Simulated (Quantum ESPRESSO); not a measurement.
# SiTe2 (P1) in Quantum ESPRESSO: single point with PBE

Aim: the single point of SiTe2 with PBE.

Program: Quantum ESPRESSO 7.5. These are calculated values, not measurements. Logs are shortened: lines on timing, memory, paths and dates and some standing lists are left out, and cuts for length are marked.

### Step 1. The cell of the first run

The typed cell holds 3 atoms: a = 3.800 Å, b = 3.800 Å, c = 7.079 Å, α = 90.00°, β = 90.00°, γ = 120.00°.

The cell comes from a database or a generator and needn't be the stable form of this composition.

### Step 2. Single point, PBE (atoms moved at random, drawn with an rms of 0.05 Å)

Contents of pw.in:

```
&CONTROL
  calculation = 'scf'
  prefix = 'pwscf'
  outdir = './tmp'
  pseudo_dir = './pseudo'
  tprnfor = .true.
  tstress = .true.
  disk_io = 'nowf'
/
&SYSTEM
  ibrav = 0
  nat = 3
  ntyp = 2
  ecutwfc = 82
  nbnd = 26
  occupations = 'smearing'
  smearing = 'fd'
  degauss = 0.00367493
/
&ELECTRONS
  conv_thr = 6d-10
  electron_maxstep = 120
  mixing_beta = 0.5
/
ATOMIC_SPECIES
Te   127.6000 Te.upf
Si    28.0850 Si.upf
CELL_PARAMETERS angstrom
   3.8004703723    0.0000000000    0.0000000000
  -1.9002351861    3.2913038887    0.0000000000
   0.0000000000    0.0000000000    7.0790864000
ATOMIC_POSITIONS crystal
Te     0.6856690000    0.3446050000    0.2295410000
Te     0.3173730000    0.6601390000    0.7723520000
Si     0.0031700000    0.0046700000   -0.0004470000
K_POINTS automatic
4 4 2 0 0 0
```

Potentials or basis: unnamed-code NC SR PBE.

Run with:

```
$ OMP_NUM_THREADS=2 pw.x -in pw.in > pw.out
```

pw.out:

```text
[... set-up lines left out ...]
     Self-consistent Calculation

     iteration #  1     ecut=    82.00 Ry     beta= 0.50
     Davidson diagonalization with overlap
     ethr =  1.00E-02,  avg # of iterations = 10.3

     Threshold (ethr) on eigenvalues was too large:
     Diagonalizing with lowered threshold

     Davidson diagonalization with overlap
     c_bands:  1 eigenvalues not converged
     c_bands:  1 eigenvalues not converged
     c_bands:  1 eigenvalues not converged
     c_bands:  1 eigenvalues not converged
     c_bands:  2 eigenvalues not converged
     ethr =  7.93E-05,  avg # of iterations = 14.2

     total energy              =    -444.05448073 Ry
     estimated scf accuracy    <       0.04007665 Ry

     iteration #  2     ecut=    82.00 Ry     beta= 0.50
     Davidson diagonalization with overlap
     ethr =  1.11E-04,  avg # of iterations =  5.0

     total energy              =    -444.05898485 Ry
     estimated scf accuracy    <       0.03410950 Ry

     iteration #  3     ecut=    82.00 Ry     beta= 0.50
     Davidson diagonalization with overlap
     ethr =  9.47E-05,  avg # of iterations =  1.9

     total energy              =    -444.06501510 Ry
     estimated scf accuracy    <       0.00230533 Ry

     iteration #  4     ecut=    82.00 Ry     beta= 0.50
     Davidson diagonalization with overlap
     c_bands:  1 eigenvalues not converged
     c_bands:  1 eigenvalues not converged
     ethr =  6.40E-06,  avg # of iterations =  9.6

     total energy              =    -444.06530058 Ry
     estimated scf accuracy    <       0.00015778 Ry

     iteration #  5     ecut=    82.00 Ry     beta= 0.50
     Davidson diagonalization with overlap
     c_bands:  1 eigenvalues not converged
     ethr =  4.38E-07,  avg # of iterations =  9.4

     total energy              =    -444.06536287 Ry
     estimated scf accuracy    <       0.00006653 Ry

     iteration #  6     ecut=    82.00 Ry     beta= 0.50
     Davidson diagonalization with overlap
     ethr =  1.85E-07,  avg # of iterations =  1.8

     total energy              =    -444.06536156 Ry
     estimated scf accuracy    <       0.00002062 Ry

     iteration #  7     ecut=    82.00 Ry     beta= 0.50
     Davidson diagonalization with overlap
     ethr =  5.73E-08,  avg # of iterations =  5.0

     total energy              =    -444.06536801 Ry
     estimated scf accuracy    <       0.00004746 Ry

     iteration #  8     ecut=    82.00 Ry     beta= 0.50
     Davidson diagonalization with overlap
     ethr =  5.73E-08,  avg # of iterations =  1.4

     total energy              =    -444.06536616 Ry
     estimated scf accuracy    <       0.00000872 Ry

     iteration #  9     ecut=    82.00 Ry     beta= 0.50
     Davidson diagonalization with overlap
     ethr =  2.42E-08,  avg # of iterations =  4.2

     total energy              =    -444.06537049 Ry
     estimated scf accuracy    <       0.00000076 Ry

     iteration # 10     ecut=    82.00 Ry     beta= 0.50
     Davidson diagonalization with overlap
     ethr =  2.10E-09,  avg # of iterations =  5.8

     total energy              =    -444.06537004 Ry
     estimated scf accuracy    <       0.00000207 Ry

     iteration # 11     ecut=    82.00 Ry     beta= 0.50
     Davidson diagonalization with overlap
     ethr =  2.10E-09,  avg # of iterations =  2.0

     total energy              =    -444.06537020 Ry
     estimated scf accuracy    <       0.00000017 Ry

     iteration # 12     ecut=    82.00 Ry     beta= 0.50
     Davidson diagonalization with overlap
     ethr =  4.74E-10,  avg # of iterations =  4.8

     total energy              =    -444.06537031 Ry
     estimated scf accuracy    <          3.9E-09 Ry

     iteration # 13     ecut=    82.00 Ry     beta= 0.50
     Davidson diagonalization with overlap
     ethr =  1.07E-11,  avg # of iterations =  7.3

     total energy              =    -444.06537031 Ry
     estimated scf accuracy    <       0.00000004 Ry

     iteration # 14     ecut=    82.00 Ry     beta= 0.50
     Davidson diagonalization with overlap
     ethr =  1.07E-11,  avg # of iterations =  4.8

     End of self-consistent calculation

          k = 0.0000 0.0000 0.0000 (  7509 PWs)   bands (ev):

   -28.7964 -28.7963 -28.7836 -28.7834 -28.7442 -28.7394 -28.7306 -28.7280
   -28.7269 -28.7153  -5.5101  -3.6031   1.4330   6.8382   7.0757   7.4798
     7.8013   7.8176   8.8066  10.7948  11.1912  11.3571  12.7564  14.4889
    14.6699  15.9294

          k = 0.0000 0.0000-0.2684 (  7478 PWs)   bands (ev):

   -28.7964 -28.7963 -28.7836 -28.7834 -28.7442 -28.7393 -28.7307 -28.7280
   -28.7269 -28.7154  -5.4416  -3.7895   2.1203   5.2680   7.0626   7.4435
     7.8620   7.8668   9.6166  10.6636  10.9998  11.2270  14.3623  14.5290
    14.8004  15.1125

          k = 0.0000 0.2887 0.0000 (  7496 PWs)   bands (ev):

   -28.7963 -28.7922 -28.7834 -28.7795 -28.7456 -28.7400 -28.7321 -28.7275
   -28.7257 -28.7132  -4.7745  -3.1050   1.4585   3.7530   5.1657   5.8496
     7.0760   7.8822   8.7892  11.1944  11.8491  12.2169  12.6844  14.7467
    15.6739  15.8370

          k = 0.0000 0.2887-0.2684 (  7522 PWs)   bands (ev):

   -28.7963 -28.7922 -28.7834 -28.7795 -28.7456 -28.7400 -28.7322 -28.7276
   -28.7256 -28.7132  -4.7071  -3.2645   1.7160   4.0102   5.3494   5.9029
     5.9232   7.7488   8.7236  11.5656  12.0417  12.3341  13.2593  14.9105
    15.9472  16.1042

          k = 0.0000-0.5774 0.0000 (  7484 PWs)   bands (ev):

   -28.7963 -28.7882 -28.7834 -28.7754 -28.7470 -28.7407 -28.7335 -28.7279
   -28.7235 -28.7111  -3.2447  -2.8579   0.0573   2.6199   4.5457   5.1252
     6.1654   7.3640   7.7833  10.6867  11.7167  12.0635  13.1976  15.4816
    16.0255  16.6563

          k = 0.0000-0.5774-0.2684 (  7484 PWs)   bands (ev):

   -28.7963 -28.7882 -28.7834 -28.7754 -28.7470 -28.7406 -28.7336 -28.7281
   -28.7234 -28.7110  -3.1903  -2.8952  -0.0296   2.4345   5.0617   5.2516
     6.6329   7.1037   7.3469  10.5287  11.4281  11.8010  12.6352  15.7691
    16.0562  17.4260

          k = 0.2500 0.4330 0.0000 (  7512 PWs)   bands (ev):

   -28.7943 -28.7903 -28.7814 -28.7774 -28.7461 -28.7416 -28.7324 -28.7291
   -28.7234 -28.7111  -3.5162  -2.6281   0.3930   3.0780   3.8734   4.7031
     5.5067   6.8489   8.7045  11.4552  12.8274  13.0430  14.0104  14.1912
    15.2710  16.7447

          k = 0.2500 0.4330-0.2684 (  7474 PWs)   bands (ev):

   -28.7943 -28.7903 -28.7814 -28.7774 -28.7461 -28.7415 -28.7325 -28.7293
   -28.7232 -28.7110  -3.4638  -2.6976   0.4037   2.9475   3.8367   4.5095
     6.1931   6.9597   9.1569  10.6124  12.2135  12.3011  13.5878  14.0639
    15.5309  16.4482

          k =-0.2500 0.1443 0.0000 (  7496 PWs)   bands (ev):

   -28.7962 -28.7923 -28.7834 -28.7794 -28.7455 -28.7401 -28.7320 -28.7275
   -28.7257 -28.7132  -4.7746  -3.1053   1.4595   3.7546   5.1659   5.8489
     7.0753   7.8807   8.7884  11.1927  11.8513  12.2156  12.6859  14.7478
    15.6734  15.8365

          k = 0.2500 0.1443 0.0000 (  7496 PWs)   bands (ev):

   -28.7965 -28.7922 -28.7837 -28.7794 -28.7447 -28.7409 -28.7310 -28.7287
   -28.7255 -28.7131  -4.7833  -3.1266   1.5282   3.8632   5.2539   5.7325
     7.0047   7.8134   8.6706  11.2695  11.9321  12.0428  12.7557  14.8364
    15.6514  15.8110

          k =-0.2500 0.1443-0.2684 (  7522 PWs)   bands (ev):

   -28.7962 -28.7923 -28.7834 -28.7794 -28.7455 -28.7400 -28.7321 -28.7277
   -28.7255 -28.7132  -4.7073  -3.2647   1.7172   4.0106   5.3498   5.9009
     5.9254   7.7475   8.7220  11.5613  12.0441  12.3350  13.2591  14.9113
    15.9460  16.1053

          k = 0.2500 0.1443-0.2684 (  7522 PWs)   bands (ev):

   -28.7965 -28.7922 -28.7837 -28.7794 -28.7447 -28.7409 -28.7310 -28.7289
   -28.7252 -28.7131  -4.7173  -3.2815   1.8026   4.0376   5.4630   5.7773
     5.9891   7.6842   8.5547  11.5325  12.1407  12.1730  13.2863  14.9501
    15.9660  16.0614

          k = 0.5000-0.2887 0.0000 (  7484 PWs)   bands (ev):

   -28.7963 -28.7882 -28.7834 -28.7754 -28.7469 -28.7408 -28.7334 -28.7280
   -28.7235 -28.7110  -3.2445  -2.8601   0.0616   2.6192   4.5474   5.1249
     6.1624   7.3622   7.7845  10.6841  11.7200  12.0645  13.1948  15.4815
    16.0249  16.6553

          k =-0.5000-0.2887 0.0000 (  7484 PWs)   bands (ev):

   -28.7967 -28.7882 -28.7838 -28.7753 -28.7452 -28.7425 -28.7313 -28.7302
   -28.7232 -28.7108  -3.1654  -3.0741   0.3575   2.5860   4.7467   5.0345
     5.9011   7.3595   7.7305  10.6482  11.9557  12.0620  12.9310  15.4515
    15.9840  16.6366

          k = 0.5000-0.2887-0.2684 (  7484 PWs)   bands (ev):

   -28.7963 -28.7882 -28.7834 -28.7754 -28.7469 -28.7407 -28.7336 -28.7281
   -28.7233 -28.7110  -3.1904  -2.8969  -0.0257   2.4337   5.0609   5.2535
     6.6328   7.1013   7.3475  10.5270  11.4266  11.7987  12.6378  15.7709
    16.0562  17.4254

          k =-0.5000-0.2887-0.2684 (  7484 PWs)   bands (ev):

   -28.7967 -28.7882 -28.7838 -28.7753 -28.7451 -28.7425 -28.7313 -28.7304
   -28.7229 -28.7108  -3.1345  -3.0793   0.2478   2.3968   5.0862   5.2965
     6.5712   7.1300   7.1930  10.4477  11.4906  11.6920  12.5423  15.8931
    16.0689  17.3825

          k =-0.2500 0.4330 0.0000 (  7512 PWs)   bands (ev):

   -28.7943 -28.7901 -28.7814 -28.7773 -28.7468 -28.7409 -28.7332 -28.7282
   -28.7236 -28.7112  -3.5034  -2.5736   0.2432   3.0498   3.8673   4.7360
     5.5834   6.9508   8.6018  11.4318  12.8131  13.1047  13.9389  14.2508
    15.3487  17.0589

          k = 0.5000-0.0000 0.0000 (  7512 PWs)   bands (ev):

   -28.7942 -28.7903 -28.7814 -28.7774 -28.7460 -28.7416 -28.7323 -28.7291
   -28.7234 -28.7111  -3.5164  -2.6288   0.3951   3.0784   3.8732   4.7022
     5.5064   6.8476   8.7056  11.4552  12.8271  13.0436  14.0095  14.1920
    15.2698  16.7413

          k =-0.2500 0.4330 0.2684 (  7474 PWs)   bands (ev):

   -28.7943 -28.7901 -28.7814 -28.7773 -28.7468 -28.7408 -28.7333 -28.7284
   -28.7234 -28.7111  -3.4460  -2.6538   0.2568   2.9355   3.8850   4.5243
     6.2172   6.9786   9.1046  10.6464  12.0855  12.4688  13.7161  14.0721
    15.4580  16.5953

          k = 0.5000-0.0000-0.2684 (  7474 PWs)   bands (ev):

   -28.7942 -28.7903 -28.7814 -28.7774 -28.7460 -28.7416 -28.7324 -28.7293
   -28.7232 -28.7110  -3.4641  -2.6980   0.4058   2.9476   3.8355   4.5095
     6.1932   6.9596   9.1573  10.6119  12.2129  12.3014  13.5855  14.0644
    15.5320  16.4466

     the Fermi energy is     7.8509 ev

!    total energy              =    -444.06537032 Ry
     estimated scf accuracy    <          2.2E-10 Ry
     smearing contrib. (-TS)   =      -0.00217570 Ry
     internal energy E=F+TS    =    -444.06319462 Ry

     The total energy is F=E-TS. E is the sum of the following terms:
     one-electron contribution =    -225.18587347 Ry
     hartree contribution      =     126.19953508 Ry
     xc contribution           =    -112.75145085 Ry
     ewald contribution        =    -232.32540537 Ry

     convergence has been achieved in  14 iterations

     Forces acting on atoms (cartesian axes, Ry/au):

     atom    1 type  1   force =    -0.00613524   -0.00321308   -0.00299084
     atom    2 type  1   force =     0.00669123    0.00443401    0.00017927
     atom    3 type  2   force =    -0.00055599   -0.00122093    0.00281157

     Total force =     0.011449     Total SCF correction =     0.000171

     Computing stress (Cartesian axis) and pressure

          total   stress  (Ry/bohr**3)                   (kbar)     P=        8.29
   0.00005040  -0.00003947  -0.00006048            7.41       -5.81       -8.90
  -0.00003947   0.00009654  -0.00003607           -5.81       14.20       -5.31
  -0.00006048  -0.00003607   0.00002207           -8.90       -5.31        3.25

=------------------------------------------------------------------------------=
   JOB DONE.
=------------------------------------------------------------------------------=
```

It took 2 min on 2 threads of Arm Neoverse V2, shared host; peak memory 0.18 GiB.

What came out:

```
Free energy            : -6041.8172 eV
Pressure               : 0.8 GPa
Largest force          : 0.206 eV/Å
Band gap on the k mesh : none (metal or under the smearing width)
```

Forces in eV/Å, atoms in the order of the input:
```
Te  -0.158 -0.083 -0.077
Te   0.172  0.114  0.005
Si  -0.014 -0.031  0.072
```

Caveat: the k mesh is coarse (spacing up to 0.48 Å⁻¹), so the values aren't converged. Spin-orbit coupling is left out, which matters for the levels of Te.
